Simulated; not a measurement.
Space group P4/mmm (No. 123). a = 3.646 Å, b = 3.646 Å, c = 6.315 Å, α = 90.00°, β = 90.00°, γ = 90.00°
| atom | site | symmetry | x | y | z |
| --- | --- | --- | --- | --- | --- |
| Al | 1a | 4/mmm | 0.0000 | 0.0000 | 0.0000 |
| Tl | 1d | 4/mmm | 0.5000 | 0.5000 | 0.5000 |
| F | 2f | mmm. | 0.5000 | 0.0000 | 0.0000 |
| F | 2g | 4mm | 0.0000 | 0.0000 | 0.2805 |

Equation of state of this AlTlF4 structure (not necessarily the ground state), with shape and atoms relaxed at each volume where symmetry leaves them free. Method: DFT r2SCAN, scalar-relativistic, plane waves, PAW.

Settings: cutoff 500 eV, Γ-centred mesh 6×6×4 on the computed 6-atom cell, Gaussian smearing of 0.02 eV; no spin polarisation.

| V (Å³/atom) | E − E(largest V) (meV/atom) | P (GPa) | gap on mesh (eV) |
| --- | --- | --- | --- |
| 13.149 | 2.76 | 4.83 | 4.61 |
| 13.568 | -6.30 | 2.18 | 4.73 |
| 13.988 | -9.09 | 0.01 | 4.75 |
| 14.407 | -6.69 | -1.78 | 4.74 |
| 14.827 | 0.00 | -3.27 | 4.71 |

**Question.** Fit a third-order Birch–Murnaghan equation to E(V).

**Answer.** V0 = 13.99 Å³/atom, B0 = 66 GPa, B0' = 5.4.

Spin-orbit coupling is left out, which matters for the bands of heavy elements.

Wall times with 6 atoms in the input, where recorded: r2SCAN fixed-volume relaxation (4 runs), 25 to 29 s each; r2SCAN cell relaxation, 44 s. They ran on one thread (processor not recorded). Each time covers all that its run computed. The program was a development build.
